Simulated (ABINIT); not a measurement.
# SiO2 (P6_222) in ABINIT: single point with PBE

Aim: the single point of SiO2 with PBE.

Everything below comes from runs of ABINIT 10.8.3 (patched build). Logs are shortened: lines on timing, memory, paths and dates and some standing lists are left out, and cuts for length are marked. The log counts tension as positive stress, the text compression.

### 1 The undisturbed crystal

Symmetry: P6_222, No. 180, hexagonal system. Conventional cell: a = 5.061 Å, b = 5.061 Å, c = 5.541 Å, α = 90.00°, β = 90.00°, γ = 120.00°. Si (site symmetry 222) has 4 O at 1.61 Å as nearest neighbours. Around O (site symmetry 2) lie 2 Si at 1.61 Å.

The cell comes from a database or a generator and needn't be the stable form of this composition.

### 2 Single point, PBE (atoms moved at random, drawn with an rms of 0.05 Å)

Contents of run.abi:

```
# Pseudopotentials
pp_dirpath "./"
pseudos "Si.GGA_PBE-JTH.xml, O.GGA_PBE-JTH.xml"

# Structure
acell 9.5640716464 9.5640716462 10.470030258
rprim
     1.0000000000     0.0000000000     0.0000000000
    -0.5000000000     0.8660254038     0.0000000000
     0.0000000000     0.0000000000     1.0000000000
ntypat 2
znucl 14 8
natom 9
typat 1 1 1 2 2 2 2 2 2
xred
     0.5018820000    -0.0041560000    -0.0036060000
     0.5107040000     0.5009340000     0.3218930000
    -0.0021160000     0.5012130000     0.6722400000
     0.4197190000     0.2106470000     0.1552830000
     0.7907850000     0.2242500000     0.8272890000
     0.2055660000     0.4172530000     0.5018800000
     0.5770460000     0.7926890000     0.1677190000
     0.2083720000     0.7792070000     0.8313870000
     0.7984900000     0.5736670000     0.4947860000
chkprim 0
chksymtnons 0
tolsym 1.0e-6

# Plane-wave basis
ecut 625.861884 eV
pawecutdg 45.0
pawxcdev 0
pawovlp 30

# k points
kptopt 1
ngkpt 6 6 5
nshiftk 1
shiftk 0.0 0.0 0.0

# Exchange and correlation
ixc 11

# Bands and occupations
nband 30
occopt 3
tsmear 0.00183747

# SCF cycle
nstep 100
tolvrs 1.0e-9

# Output
iomode 3
prtwf 0
prteig 0
prtebands 0
enunit 2
prtden 1
prtvha 1
prtvclmb 1
prtpot 1
```

Potentials or basis: JTH PAW PBE v2.0.

Run with:

```sh
abinit run.abi > log 2>&1
```

run.abo:

```text
.Version 10.8.3 of ABINIT
 Symmetries : space group P1 (#  1); Bravais aP (primitive triclinic)
================================================================================
 Values of the parameters that define the memory need of the present run
     intxc =       0    ionmov =       0      iscf =      17    lmnmax =       8
     lnmax =       4     mgfft =      48  mpssoang =       2    mqgrid =    3162
     natom =       9  nloc_mem =       2    nspden =       1   nspinor =       1
    nsppol =       1      nsym =       1    n1xccc =       1    ntypat =       2
    occopt =       3   xclevel =       2
       mpw =        4388          nfft =       97200          nkpt =          92
 PAW method is used; the additional fine FFT grid is defined by:
   mgfftf=        64    nfftf =    230400
================================================================================
================================================================================

--------------------------------------------------------------------------------
------------- Echo of variables that govern the present computation ------------
--------------------------------------------------------------------------------
 -outvars: echo values of preprocessed input variables --------
            acell      9.5640716464E+00  9.5640716462E+00  1.0470030258E+01 Bohr
              amu      2.80855000E+01  1.59994000E+01
          chkprim           0
      chksymtnons           0
             ecut      2.30000000E+01 Hartree
           enunit           2
                       outvar_i_n : Printing only first  50 k-points.
              ixc          11
                       outvar_i_n : Printing only first  50 k-points.
         kptrlatt        6    0    0      0    6    0      0    0    5
          kptrlen      5.23501513E+01
            natom           9
            nband          30
            ngfft          45      45      48
          ngfftdg          60      60      64
             nkpt          92
            nstep         100
             nsym           1
           ntypat           2
                       prtocc : prtvol=0, do not print more k-points.
           occopt           3
        pawecutdg      4.50000000E+01 Hartree
          pawovlp      3.0000000000E+01
         pawxcdev           0
        prtebands           0
           prteig           0
           prtpot           1
         prtvclmb           1
           prtvha           1
            prtwf           0
            rprim      1.0000000000E+00  0.0000000000E+00  0.0000000000E+00
                      -5.0000000000E-01  8.6602540380E-01  0.0000000000E+00
                       0.0000000000E+00  0.0000000000E+00  1.0000000000E+00
          spgroup           1
           tolsym      1.00000000E-06
           tolvrs      1.00000000E-09
           tsmear      1.83747000E-03 Hartree
            typat      1  1  1  2  2  2  2  2  2
           useylm           1
                       outvars : Printing only first  50 k-points.
           xangst      2.5505862891E+00 -1.8215878635E-02 -1.9979048071E-02
                       1.3170825544E+00  2.1956094678E+00  1.7834486192E+00
                      -1.2790510029E+00  2.1968323336E+00  3.7245466653E+00
                       1.5911835298E+00  9.2327242224E-01  8.6034567987E-01
                       3.4347584947E+00  9.8289479882E-01  4.5835958679E+00
                      -1.5489462113E-02  1.8288330145E+00  2.7806668458E+00
                       9.1454632976E-01  3.4743808035E+00  9.2924735535E-01
                      -9.1722870671E-01  3.4152887737E+00  4.6063008426E+00
                       2.5895389587E+00  2.5144004930E+00  2.7413625288E+00
            xcart      4.8199095469E+00 -3.4423021763E-02 -3.7754929110E-02
                       2.4889253131E+00  4.1491005736E+00  3.3702294498E+00
                      -2.4170560966E+00  4.1514114550E+00  7.0383731406E+00
                       3.0069010873E+00  1.7447320176E+00  1.6258177086E+00
                       6.4907528636E+00  1.8574019804E+00  8.6617408621E+00
                      -2.9270841232E-02  3.4559935273E+00  5.2546987859E+00
                       1.7282420927E+00  6.5656281757E+00  1.7560230048E+00
                      -1.7333110505E+00  6.4539604232E+00  8.7046470461E+00
                       4.8935194244E+00  4.7515283026E+00  5.1804243912E+00
             xred      5.0188200000E-01 -4.1560000000E-03 -3.6060000000E-03
                       5.1070400000E-01  5.0093400000E-01  3.2189300000E-01
                      -2.1160000000E-03  5.0121300000E-01  6.7224000000E-01
                       4.1971900000E-01  2.1064700000E-01  1.5528300000E-01
                       7.9078500000E-01  2.2425000000E-01  8.2728900000E-01
                       2.0556600000E-01  4.1725300000E-01  5.0188000000E-01
                       5.7704600000E-01  7.9268900000E-01  1.6771900000E-01
                       2.0837200000E-01  7.7920700000E-01  8.3138700000E-01
                       7.9849000000E-01  5.7366700000E-01  4.9478600000E-01
[... 193 lines left out ...]
    9     -0.03653926372816     0.01225535934279    -0.02656676663609
 frms,max,avg= 3.0917236E-02 6.9750168E-02   7.791E-06 -6.430E-06  7.725E-06 h/b

 cartesian forces (eV/Angstrom) at end:
    1     -0.53937357347669     0.84971128424499    -1.11592459674895
    2     -1.58450824180159    -0.72623881236268     2.83657733699385
    3      1.71779835199761     0.15156840666721    -3.15676878607881
    4     -0.24042404033542    -0.11280573318860    -0.00224311594436
    5     -0.94056341137788    -3.58669783856969     2.51474047242489
    6      2.05713935642565     0.15066571920636    -1.33383450096422
    7      0.82922688891876     0.17942112077000    -0.06730154185561
    8      0.57962915588848     2.46417993773362     1.69087279968842
    9     -1.87892448623892     0.63019591549879    -1.36611806751520
 frms,max,avg= 1.5898282E+00 3.5866978E+00   4.007E-04 -3.307E-04  3.972E-04 e/A
 length scales=  9.564071646400  9.564071646200 10.470030258000 bohr
              =  5.061088755285  5.061088755179  5.540501406240 angstroms
 Fermi (or HOMO) energy (hartree) =   0.07520   Average Vxc (hartree)=  -0.31891
 Eigenvalues (hartree) for nkpt=  92  k points:
 kpt#   1, nband= 30, wtk=  0.00556, kpt=  0.0000  0.0000  0.0000 (reduced coord)
  -0.70262   -0.65702   -0.63729   -0.63254   -0.62821   -0.59342   -0.31137   -0.29174
  -0.19680   -0.19261   -0.18800   -0.16695   -0.09852   -0.08794   -0.08525   -0.07998
  -0.04936   -0.04657   -0.04318   -0.02459   -0.00934   -0.00255    0.00581    0.02317
   0.22788    0.33969    0.34395    0.35734    0.36324    0.38419
      occupation numbers for kpt#   1
   2.00000    2.00000    2.00000    2.00000    2.00000    2.00000    2.00000    2.00000
   2.00000    2.00000    2.00000    2.00000    2.00000    2.00000    2.00000    2.00000
   2.00000    2.00000    2.00000    2.00000    2.00000    2.00000    2.00000    2.00000
   0.00000    0.00000    0.00000    0.00000    0.00000    0.00000
 prteigrs : prtvol=0 or 1, do not print more k-points.

 Fermi (or HOMO) energy (eV) =   2.04630   Average Vxc (eV)=  -8.67808
 Eigenvalues (   eV  ) for nkpt=  92  k points:
 kpt#   1, nband= 30, wtk=  0.00556, kpt=  0.0000  0.0000  0.0000 (reduced coord)
 -19.11917  -17.87844  -17.34159  -17.21240  -17.09450  -16.14773   -8.47267   -7.93876
  -5.35508   -5.24106   -5.11582   -4.54299   -2.68073   -2.39298   -2.31969   -2.17627
  -1.34313   -1.26728   -1.17503   -0.66903   -0.25422   -0.06948    0.15815    0.63046
   6.20105    9.24330    9.35940    9.72365    9.88419   10.45444
 prteigrs : prtvol=0 or 1, do not print more k-points.

--- !EnergyTerms
iteration_state     : {dtset: 1, }
comment             : Components of total free energy in Hartree
kinetic             :  5.19987054095610E+01
hartree             :  4.31696124843144E+01
xc                  : -2.53023475763488E+01
Ewald energy        : -6.39592542766651E+01
psp_core            :  2.41610178053687E+00
local_psp           : -1.29472925274024E+02
PAW spherical_terms :  1.18471121281641E+01
internal            : -1.09302995324462E+02
'-kT*entropy'       : -1.08949657974017E-13
total_energy        : -1.09302995324462E+02
total_energy_eV     : -2.97428602361659E+03
...

--- !EnergyTermsDC
iteration_state     : {dtset: 1, }
comment             : '"Double-counting" decomposition of free energy'
band_energy         : -1.14336441257830E+01
Ewald energy        : -6.39592542766651E+01
psp_core            :  2.41610178053687E+00
xc_dc               : -3.97952436787866E+01
PAW spherical_terms :  3.46904564910216E+00
internal            : -1.09302994651596E+02
'-kT*entropy'       : -1.08949657974017E-13
total_energy_dc     : -1.09302994651596E+02
total_energy_dc_eV  : -2.97428600530697E+03
...

--- !EnergyTermsWithPAWCore
iteration_state     : {dtset: 1, }
comment             : 'Components of total free energy, including PAW core contributions'
Total energy        : -1.32212310921317E+03
Total energy DC     : -1.32212310854030E+03
Total energy (eV)   : -3.59768025895368E+04
Total energy DC (eV): -3.59768025712272E+04
...

 Cartesian components of stress tensor (hartree/bohr^3)
  sigma(1 1)= -4.67869885E-05  sigma(3 2)=  3.66667068E-05
  sigma(2 2)= -3.75095092E-04  sigma(3 1)= -1.09880249E-04
  sigma(3 3)= -1.95564998E-04  sigma(2 1)=  5.18660596E-05

-Cartesian components of stress tensor (GPa)         [Pressure=  6.0553E+00 GPa]
- sigma(1 1)= -1.37652073E+00  sigma(3 2)=  1.07877176E+00
- sigma(2 2)= -1.10356786E+01  sigma(3 1)= -3.23278854E+00
- sigma(3 3)= -5.75372089E+00  sigma(2 1)=  1.52595216E+00

== END DATASET(S) ==============================================================
================================================================================

 -outvars: echo values of variables after computation  --------
            acell      9.5640716464E+00  9.5640716462E+00  1.0470030258E+01 Bohr
           etotal     -1.0930299465E+02
            fcart     -1.0489145995E-02  1.6524253601E-02 -2.1701278279E-02
                      -3.0813779346E-02 -1.4123096319E-02  5.5162646589E-02
                       3.3405859296E-02  2.9475362233E-03 -6.1389378896E-02
                      -4.6755031832E-03 -2.1937222412E-03 -4.3621659978E-05
                      -1.8291046177E-02 -6.9750167820E-02  4.8903916045E-02
                       4.0004991164E-02  2.9299817471E-03 -2.5938951223E-02
                       1.6125895536E-02  3.4891852750E-03 -1.3088066099E-03
                       1.1271992433E-02  4.7920670191E-02  3.2882240671E-02
                      -3.6539263728E-02  1.2255359343E-02 -2.6566766636E-02
            rprim      1.0000000000E+00  0.0000000000E+00  0.0000000000E+00
                      -5.0000000000E-01  8.6602540380E-01  0.0000000000E+00
                       0.0000000000E+00  0.0000000000E+00  1.0000000000E+00
           strten     -4.6786988485E-05 -3.7509509228E-04 -1.9556499823E-04
                       3.6666706789E-05 -1.0988024911E-04  5.1866059623E-05
           xangst      2.5505862891E+00 -1.8215878635E-02 -1.9979048071E-02
                       1.3170825544E+00  2.1956094678E+00  1.7834486192E+00
                      -1.2790510029E+00  2.1968323336E+00  3.7245466653E+00
                       1.5911835298E+00  9.2327242224E-01  8.6034567987E-01
                       3.4347584947E+00  9.8289479882E-01  4.5835958679E+00
                      -1.5489462113E-02  1.8288330145E+00  2.7806668458E+00
                       9.1454632976E-01  3.4743808035E+00  9.2924735535E-01
                      -9.1722870671E-01  3.4152887737E+00  4.6063008426E+00
                       2.5895389587E+00  2.5144004930E+00  2.7413625288E+00
             xred      5.0188200000E-01 -4.1560000000E-03 -3.6060000000E-03
                       5.1070400000E-01  5.0093400000E-01  3.2189300000E-01
                      -2.1160000000E-03  5.0121300000E-01  6.7224000000E-01
                       4.1971900000E-01  2.1064700000E-01  1.5528300000E-01
                       7.9078500000E-01  2.2425000000E-01  8.2728900000E-01
                       2.0556600000E-01  4.1725300000E-01  5.0188000000E-01
                       5.7704600000E-01  7.9268900000E-01  1.6771900000E-01
                       2.0837200000E-01  7.7920700000E-01  8.3138700000E-01
                       7.9849000000E-01  5.7366700000E-01  4.9478600000E-01
 Calculation completed.
```

Wall time 11 min (1 thread of Arm Neoverse V2, shared host); peak memory 0.42 GiB.

Results:

```yaml
Free_energy: -2974.2860 eV
Pressure: 6.1 GPa
Largest_force: 4.480 eV/Å
Band_gap_on_the_k_mesh: 5.39 eV, indirect (least direct gap 5.57 eV)
```

Forces in eV/Å, atoms in the order of the input:
```
Si  -0.539  0.850 -1.116
Si  -1.585 -0.726  2.837
Si   1.718  0.152 -3.157
O   -0.240 -0.113 -0.002
O   -0.941 -3.587  2.515
O    2.057  0.151 -1.334
O    0.829  0.179 -0.067
O    0.580  2.464  1.691
O   -1.879  0.630 -1.366
```

Caveat: an odd mesh through Γ misses points on the zone boundary, where band edges often lie; the atomic spheres overlap.
